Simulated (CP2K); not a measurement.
# HfC (Fm-3m) in CP2K: notebook

The runs below take HfC through single point, equation of state, with r2SCAN.

Program: CP2K 2026.2. These are calculated values, not measurements. Logs are shortened: lines on timing, memory, paths and dates and some standing lists are left out, and cuts for length are marked.

### Step 1. Starting point

The structure is cubic, space group Fm-3m (No. 225). Conventional cell: a = 4.650 Å, b = 4.650 Å, c = 4.650 Å, α = 90.00°, β = 90.00°, γ = 90.00°. Around Hf (site symmetry m-3m) lie 6 C at 2.32 Å. Around C (site symmetry m-3m) lie 6 Hf at 2.32 Å.

### Step 2. Single point, r2SCAN, 12.57 Å³/atom

hfc_eos.inp

```
&GLOBAL
  PROJECT hfc_eos
  RUN_TYPE ENERGY_FORCE
  PRINT_LEVEL LOW
&END GLOBAL
&FORCE_EVAL
  METHOD QS
  STRESS_TENSOR ANALYTICAL
  &DFT
    BASIS_SET_FILE_NAME BASIS_MOLOPT_UZH
    POTENTIAL_FILE_NAME POTENTIAL_UZH
    &MGRID
      CUTOFF 675
      REL_CUTOFF 60
      NGRIDS 4
    &END MGRID
    &QS
      METHOD GPW
      EPS_DEFAULT 1.0E-9
    &END QS
    &KPOINTS
      SCHEME MONKHORST-PACK 10 10 10
      GAMMA_CENTERED T
      SYMMETRY T
      SYMMETRY_BACKEND SPGLIB
    &END KPOINTS
    &SCF
      SCF_GUESS ATOMIC
      EPS_SCF 1.0E-6
      MAX_SCF 100
      ADDED_MOS 13
      CHOLESKY OFF
      EPS_EIGVAL 1.0E-7
      &DIAGONALIZATION ON
        ALGORITHM STANDARD
      &END DIAGONALIZATION
      &MIXING ON
        METHOD BROYDEN_MIXING
        ALPHA 0.4
        BETA 1.5
        NBUFFER 8
      &END MIXING
      &SMEAR ON
        METHOD FERMI_DIRAC
        ELECTRONIC_TEMPERATURE [K] 1160.452
      &END SMEAR
    &END SCF
    &XC
      &XC_FUNCTIONAL
        &MGGA_X_R2SCAN
        &END MGGA_X_R2SCAN
        &MGGA_C_R2SCAN
        &END MGGA_C_R2SCAN
      &END XC_FUNCTIONAL
    &END XC
    &PRINT
      &KPOINTS ON
      &END KPOINTS
      &MULLIKEN ON
      &END MULLIKEN
      &MO ON
        ENERGIES T
        OCCUPATION_NUMBERS T
        &EACH
          QS_SCF 0
        &END EACH
        ADD_LAST NUMERIC
      &END MO
    &END PRINT
  &END DFT
  &SUBSYS
    &CELL
      A 3.2880465325 0.0000000000 0.0000000000
      B 1.6440232663 2.8475318260 0.0000000000
      C 1.6440232663 0.9491772753 2.6846787517
      PERIODIC XYZ
    &END CELL
    &COORD
      SCALED
      Hf  0.5000000000 0.5000000000 0.5000000000
      C   0.0000000000 0.0000000000 0.0000000000
    &END COORD
    &KIND Hf
      BASIS_SET TZVP-MOLOPT-SCAN-GTH-q12
      POTENTIAL GTH-SCAN-q12
    &END KIND
    &KIND C
      BASIS_SET TZVP-MOLOPT-SCAN-GTH-q4
      POTENTIAL GTH-SCAN-q4
    &END KIND
    &PRINT
      &ATOMIC_COORDINATES ON
      &END ATOMIC_COORDINATES
      &CELL ON
      &END CELL
      &SYMMETRY ON
      &END SYMMETRY
    &END PRINT
  &END SUBSYS
  &PRINT
    &FORCES ON
    &END FORCES
    &STRESS_TENSOR ON
    &END STRESS_TENSOR
  &END PRINT
&END FORCE_EVAL
```

Potentials or basis: POTENTIAL_UZH Hf GTH-SCAN-q12, C GTH-SCAN-q4; TZVP-MOLOPT-SCAN-GTH basis.

Run with:

```sh
> OMP_NUM_THREADS=1 cp2k.psmp -i hfc_eos.inp -o hfc_eos.out
```

hfc_eos.out:

```text

 CP2K| version string:                                       CP2K version 2026.2
 CP2K| Input file name                                               hfc_eos.inp

 GLOBAL| Force Environment number                                              1
 GLOBAL| Basis set file name                                    BASIS_MOLOPT_UZH
 GLOBAL| Potential file name                                       POTENTIAL_UZH
 GLOBAL| MM Potential file name                                     MM_POTENTIAL
 GLOBAL| Coordinate file name                                      __STD_INPUT__
 GLOBAL| Method name                                                        CP2K
 GLOBAL| Project name                                                    hfc_eos
 GLOBAL| Run type                                                   ENERGY_FORCE
 GLOBAL| FFT library                                                       FFTW3
[... 8 lines left out ...]
 GLOBAL| CPU model name                                                  UNKNOWN

 CELL| Volume [angstrom^3]:                                            25.136156
 CELL| Vector a [angstrom]:       3.288     0.000     0.000   |a| =     3.288047
 CELL| Vector b [angstrom]:       1.644     2.848     0.000   |b| =     3.288047
 CELL| Vector c [angstrom]:       1.644     0.949     2.685   |c| =     3.288047
 CELL| Angle (b,c), alpha [degree]:                                    60.000000
 CELL| Angle (a,c), beta  [degree]:                                    60.000000
 CELL| Angle (a,b), gamma [degree]:                                    60.000000
 CELL| Numerically orthorhombic:                                              NO
 CELL| Periodicity                                                           XYZ

 CELL_REF| Volume [angstrom^3]:                                        25.136156
 CELL_REF| Vector a [angstrom     3.288     0.000     0.000   |a| =     3.288047
 CELL_REF| Vector b [angstrom     1.644     2.848     0.000   |b| =     3.288047
 CELL_REF| Vector c [angstrom     1.644     0.949     2.685   |c| =     3.288047
 CELL_REF| Angle (b,c), alpha [degree]:                                60.000000
 CELL_REF| Angle (a,c), beta  [degree]:                                60.000000
 CELL_REF| Angle (a,b), gamma [degree]:                                60.000000
 CELL_REF| Numerically orthorhombic:                                          NO
 CELL_REF| Periodicity                                                       XYZ
[... 10 lines left out ...]

  Total number of            - Atomic kinds:                                   2
                             - Atoms:                                          2
                             - Shell sets:                                     2
                             - Shells:                                        18
                             - Primitive Cartesian functions:                 10
                             - Cartesian basis functions:                     59
                             - Spherical basis functions:                     52

  Maximum angular momentum of- Orbital basis functions:                        3
                             - Local part of the GTH pseudopotential:          2
                             - Non-local part of the GTH pseudopotential:      4

 MODULE QUICKSTEP: ATOMIC COORDINATES IN ANGSTROM

   Atom Kind Element         X             Y             Z       Z(eff)     Mass
      1    1 Hf   72      3.288047      1.898355      1.342339  12.0000 178.4900
      2    2 C     6      0.000000      0.000000      0.000000   4.0000  12.0107

 Crystal Symmetry Information
       International Symbol:                                               Fm-3m
       Point Group Symbol:                                                  m-3m
       Schoenflies Symbol:                                                  Oh^5
       Number of Symmetry Operations:                                         48

 SCF PARAMETERS         Density guess:                                    ATOMIC
                        --------------------------------------------------------
                        max_scf:                                             100
                        max_scf_history:                                       0
                        max_diis:                                              4
[... 5 lines left out ...]
                        --------------------------------------------------------
                        level_shift [a.u.]:                             0.000000
                        added MOs                                        13    0
                        --------------------------------------------------------
                        Mixing method:                            BROYDEN_MIXING
                                                charge density mixing in g-space
[... 46 lines left out ...]
     1 NoMix/Diag. 0.40E+00    7.9     1.87781946       -55.7142420171 -5.57E+01
     2 Broy./Diag. 0.40E+00    7.2     0.31879280       -55.0380182610  6.76E-01
     3 Broy./Diag. 0.40E+00    7.3     0.12751256       -55.3276821175 -2.90E-01
     4 Broy./Diag. 0.40E+00    7.2     0.06033960       -55.3410529018 -1.34E-02
     5 Broy./Diag. 0.40E+00    7.3     0.01679254       -55.2567452324  8.43E-02
     6 Broy./Diag. 0.40E+00    7.3     0.00965783       -55.2514273241  5.32E-03
     7 Broy./Diag. 0.40E+00    7.4     0.00234410       -55.2531880948 -1.76E-03
     8 Broy./Diag. 0.40E+00    7.3     0.00055414       -55.2556540609 -2.47E-03
     9 Broy./Diag. 0.40E+00    7.3     0.00038263       -55.2561748285 -5.21E-04
    10 Broy./Diag. 0.40E+00    7.3     0.00014865       -55.2560965626  7.83E-05
    11 Broy./Diag. 0.40E+00    7.3     0.00001279       -55.2560937895  2.77E-06
    12 Broy./Diag. 0.40E+00    7.2     0.00000593       -55.2560995020 -5.71E-06
    13 Broy./Diag. 0.40E+00    7.3     0.00000098       -55.2561025391 -3.04E-06

  *** SCF run converged in    13 steps ***

  Electronic density on regular grids:        -16.0000000048       -0.0000000048
  Core density on regular grids:               15.9999999830       -0.0000000170
  Total charge density on r-space grids:       -0.0000000218
  Total charge density g-space grids:          -0.0000000218

  Overlap energy of the core charge distribution:               0.00000000089711
  Self energy of the core charge distribution:                -86.42778786914869
  Core Hamiltonian energy:                                     19.87364998407826
  Hartree energy:                                              19.19805603349879
  Exchange-correlation energy:                                 -7.89970514558003
  Electronic entropic energy:                                  -0.00031554289008
  Fermi energy:                                                 0.40398572374583

  Total energy:                                               -55.25610253911572
  Total energy (extrapolated to T->0):                        -55.25594476767068

 MO| EIGENVALUES AND OCCUPATION NUMBERS FOR K POINT 1
 MO|
 MO|  Index      Eigenvalue [a.u.]        Eigenvalue [eV]             Occupation
 MO|      1              -1.846671             -50.250475               2.000000
 MO|      2              -0.723110             -19.676813               2.000000
 MO|      3              -0.701557             -19.090327               2.000000
 MO|      4              -0.701557             -19.090327               2.000000
 MO|      5               0.040270               1.095790               2.000000
 MO|      6               0.198513               5.401811               2.000000
[... 13 lines left out ...]
 MO|     20               1.374668              37.406627               0.000000
 MO|     21               1.461375              39.766031               0.000000
 MO| Sum:                                                              16.000000
 MO| E(Fermi):            0.403986 a.u.         10.993011 eV
[... 328 lines left out ...]
 MO|      1              -1.846177             -50.237041               2.000000
 MO|      2              -0.719466             -19.577664               2.000000
 MO|      3              -0.708544             -19.280474               2.000000
 MO|      4              -0.707021             -19.239032               2.000000
 MO|      5               0.006086               0.165595               2.000000
 MO|      6               0.275181               7.488061               2.000000
[... 13 lines left out ...]
 MO|     20               1.564601              42.574961               0.000000
 MO|     21               1.579978              42.993390               0.000000
 MO| Sum:                                                              16.000250
 MO| E(Fermi):            0.403986 a.u.         10.993011 eV

 [... the levels of further k-points ...]

 !-----------------------------------------------------------------------------!
                     Mulliken Population Analysis

 #  Atom  Element  Kind  Atomic population                           Net charge
       1     Hf       1          9.596220                              2.403780
       2     C        2          6.403780                             -2.403780
 # Total charge                             16.000000                 -0.000000

 !-----------------------------------------------------------------------------!

 ENERGY| Total FORCE_EVAL ( QS ) energy [hartree]            -55.256103845089143

 FORCES| Atomic forces [hartree/bohr]
 FORCES|   Atom     x               y               z               |f|
 FORCES|      1  1.70036144E-11  1.20633730E-12  8.38432894E-12   1.89967135E-11
 FORCES|      2  3.59912279E-14 -2.15757793E-14  1.30591858E-14   4.39479814E-14
 FORCES| Sum     1.70396056E-11  1.18476152E-12  8.39738813E-12
 FORCES| Total atomic force                                       1.90333378E-11

 STRESS| Analytical stress tensor [bar]
 STRESS|                        x                   y                   z
 STRESS|      x       -5.95657316559E+04   1.08865825627E-01   7.67869590314E-02
 STRESS|      y        1.08865825627E-01  -5.95658577170E+04   4.45882641505E-02
 STRESS|      z        7.67869590314E-02   4.45882641505E-02  -5.95658890942E+04
 STRESS| 1/3 Trace                                            -5.95658261557E+04
 STRESS| Determinant                                          -2.11344771882E+14

 STRESS| Eigenvectors and eigenvalues of the analytical stress tensor [bar]
 STRESS|                        1                   2                   3
 STRESS| Eigenvalues  -5.95659207203E+04  -5.95659201995E+04  -5.95656375473E+04
 STRESS|      x          -0.173475034852     -0.550272120088      0.816766188169
 STRESS|      y           0.750805531520      0.462811590609      0.471271137920
 STRESS|      z          -0.637336226902      0.694986349112      0.332861094793
```

It took 2 min on 1 thread of Arm Neoverse V2, shared host; peak memory 0.34 GiB.

What came out:

```
Free energy            : -1503.5951 eV
Pressure               : -6.0 GPa
Band gap on the k mesh : none (metal or under the smearing width)
Mulliken charges       : Hf +2.40; C -2.40 e
```

Caveat: Mulliken charges move with the basis; the basis of atomic orbitals isn't converged, which shifts pressures, moduli and gaps.

### Step 3. Single point, r2SCAN, 12.32 Å³/atom (volume scaled by 0.98)

Changes to hfc_eos.inp since step 2:

```diff
@@ -11,2 +11,3 @@
     POTENTIAL_FILE_NAME POTENTIAL_UZH
+    WFN_RESTART_FILE_NAME previous-RESTART.kp
     &MGRID
@@ -27,3 +28,3 @@
     &SCF
-      SCF_GUESS ATOMIC
+      SCF_GUESS RESTART
       EPS_SCF 1.0E-6
@@ -72,5 +73,5 @@
     &CELL
-      A 3.2880465325 0.0000000000 0.0000000000
-      B 1.6440232663 2.8475318260 0.0000000000
-      C 1.6440232663 0.9491772753 2.6846787517
+      A 3.2659784412 0.0000000000 0.0000000000
+      B 1.6329892206 2.8284202983 0.0000000000
+      C 1.6329892206 0.9428067661 2.6666602306
       PERIODIC XYZ
```

Potentials or basis: POTENTIAL_UZH Hf GTH-SCAN-q12, C GTH-SCAN-q4; TZVP-MOLOPT-SCAN-GTH basis.

Run with:

```sh
> OMP_NUM_THREADS=1 cp2k.psmp -i hfc_eos.inp -o hfc_eos.out
```

Wall time 2.6 min (1 thread of Arm Neoverse V2, shared host); peak memory 0.34 GiB.

Results (log left out):

```
Free energy            : -1503.6065 eV
Pressure               : -1.2 GPa
Band gap on the k mesh : none (metal or under the smearing width)
Mulliken charges       : Hf +2.39; C -2.39 e
```

Caveat: Mulliken charges move with the basis; the basis of atomic orbitals isn't converged, which shifts pressures, moduli and gaps.

### Step 4. Single point, r2SCAN, 12.82 Å³/atom (volume scaled by 1.02)

Changes to hfc_eos.inp since step 3:

```diff
@@ -73,5 +73,5 @@
     &CELL
-      A 3.2659784412 0.0000000000 0.0000000000
-      B 1.6329892206 2.8284202983 0.0000000000
-      C 1.6329892206 0.9428067661 2.6666602306
+      A 3.3098223097 0.0000000000 0.0000000000
+      B 1.6549111549 2.8663902022 0.0000000000
+      C 1.6549111549 0.9554634007 2.7024585993
       PERIODIC XYZ
```

Run with:

```sh
> OMP_NUM_THREADS=1 cp2k.psmp -i hfc_eos.inp -o hfc_eos.out
```

Run time: 1.8 min. Hardware: 1 thread of Arm Neoverse V2, shared host; peak memory 0.34 GiB.

Results (log left out):

```
Free energy            : -1503.5696 eV
Pressure               : -10.2 GPa
Band gap on the k mesh : none (metal or under the smearing width)
Mulliken charges       : Hf +2.42; C -2.42 e
```

Caveat: Mulliken charges move with the basis; the basis of atomic orbitals isn't converged, which shifts pressures, moduli and gaps.

### Step 5. Single point, r2SCAN, 12.07 Å³/atom (volume scaled by 0.96)

Changes to hfc_eos.inp since step 4:

```diff
@@ -73,5 +73,5 @@
     &CELL
-      A 3.3098223097 0.0000000000 0.0000000000
-      B 1.6549111549 2.8663902022 0.0000000000
-      C 1.6549111549 0.9554634007 2.7024585993
+      A 3.2436080238 0.0000000000 0.0000000000
+      B 1.6218040119 2.8090469485 0.0000000000
+      C 1.6218040119 0.9363489828 2.6483948613
       PERIODIC XYZ
```

Run with:

```sh
> OMP_NUM_THREADS=1 cp2k.psmp -i hfc_eos.inp -o hfc_eos.out
```

Wall time 2 min (1 thread of Arm Neoverse V2, shared host); peak memory 0.34 GiB.

Results (log left out):

| Quantity | Value |
| --- | --- |
| Free energy | -1503.6058 eV |
| Pressure | 3.5 GPa |
| Band gap on the k mesh | none (metal or under the smearing width) |
| Mulliken charges | Hf +2.37; C -2.37 e |

Caveat: Mulliken charges move with the basis; the basis of atomic orbitals isn't converged, which shifts pressures, moduli and gaps.

### Step 6. Single point, r2SCAN, 13.07 Å³/atom (volume scaled by 1.04)

Changes to hfc_eos.inp since step 5:

```diff
@@ -73,5 +73,5 @@
     &CELL
-      A 3.2436080238 0.0000000000 0.0000000000
-      B 1.6218040119 2.8090469485 0.0000000000
-      C 1.6218040119 0.9363489828 2.6483948613
+      A 3.3313152646 0.0000000000 0.0000000000
+      B 1.6656576324 2.8850036472 0.0000000000
+      C 1.6656576324 0.9616678824 2.7200075235
       PERIODIC XYZ
```

Potentials or basis: POTENTIAL_UZH Hf GTH-SCAN-q12, C GTH-SCAN-q4; TZVP-MOLOPT-SCAN-GTH basis.

Run with:

```sh
> OMP_NUM_THREADS=1 cp2k.psmp -i hfc_eos.inp -o hfc_eos.out
```

It took 2.9 min on 1 thread of Arm Neoverse V2, shared host; peak memory 0.33 GiB.

It converged, with:

| Quantity | Value |
| --- | --- |
| Free energy | -1503.5313 eV |
| Pressure | -14.1 GPa |
| Band gap on the k mesh | none (metal or under the smearing width) |
| Mulliken charges | Hf +2.43; C -2.43 e |

Caveat: Mulliken charges move with the basis; the basis of atomic orbitals isn't converged, which shifts pressures, moduli and gaps.

### Step 7. Single point, r2SCAN, 11.81 Å³/atom (volume scaled by 0.94)

Changes to hfc_eos.inp since step 6:

```diff
@@ -73,5 +73,5 @@
     &CELL
-      A 3.3313152646 0.0000000000 0.0000000000
-      B 1.6656576324 2.8850036472 0.0000000000
-      C 1.6656576324 0.9616678824 2.7200075235
+      A 3.2209247080 0.0000000000 0.0000000000
+      B 1.6104623541 2.7894026209 0.0000000000
+      C 1.6104623541 0.9298008736 2.6298740115
       PERIODIC XYZ
```

Run with:

```sh
> OMP_NUM_THREADS=1 cp2k.psmp -i hfc_eos.inp -o hfc_eos.out
```

It took 3.2 min on 1 thread of Arm Neoverse V2, shared host; peak memory 0.35 GiB.

The run converged. Its results:

```yaml
Free_energy: -1503.5809 eV
Pressure: 9.7 GPa
Band_gap_on_the_k_mesh: none (metal or under the smearing width)
Mulliken_charges: Hf +2.34; C -2.34 e
```

Caveat: Mulliken charges move with the basis; the basis of atomic orbitals isn't converged, which shifts pressures, moduli and gaps.

### Step 8. Single point, r2SCAN, 13.32 Å³/atom (volume scaled by 1.06)

Changes to hfc_eos.inp since step 7:

```diff
@@ -73,5 +73,5 @@
     &CELL
-      A 3.2209247080 0.0000000000 0.0000000000
-      B 1.6104623541 2.7894026209 0.0000000000
-      C 1.6104623541 0.9298008736 2.6298740115
+      A 3.3525344053 0.0000000000 0.0000000000
+      B 1.6762672027 2.9033799620 0.0000000000
+      C 1.6762672027 0.9677933206 2.7373328793
       PERIODIC XYZ
```

Run with:

```sh
> OMP_NUM_THREADS=1 cp2k.psmp -i hfc_eos.inp -o hfc_eos.out
```

Run time: 2.1 min. Hardware: 1 thread of Arm Neoverse V2, shared host; peak memory 0.33 GiB.

The run converged. Its results:

```yaml
Free_energy: -1503.4815 eV
Pressure: -17.6 GPa
Band_gap_on_the_k_mesh: none (metal or under the smearing width)
Mulliken_charges: Hf +2.43; C -2.43 e
```

Caveat: Mulliken charges move with the basis; the basis of atomic orbitals isn't converged, which shifts pressures, moduli and gaps.

### Step 9. Equation of state, r2SCAN

Potentials or basis: POTENTIAL_UZH Hf GTH-SCAN-q12, C GTH-SCAN-q4; TZVP-MOLOPT-SCAN-GTH basis.

This step only gathers the single runs of the series.

Results:

| Item | Value |
| --- | --- |
| Equilibrium volume | 12.25 Å³/atom |
| Bulk modulus | 261 GPa |
| Pressure derivative of the bulk modulus | 6.0 (rough: it moves with the points fitted) |

Energy against volume, from the lowest point:
| volume (Å³/atom) | energy (meV/atom) |
| --- | --- |
| 11.814 | 12.76 |
| 12.065 | 0.34 |
| 12.317 | 0.00 |
| 12.568 | 5.71 |
| 12.819 | 18.45 |
| 13.071 | 37.57 |
| 13.322 | 62.46 |

Caveat: the fit is doubtful: noisy points or a state that changes with volume; the basis of atomic orbitals isn't converged, which shifts pressures, moduli and gaps.
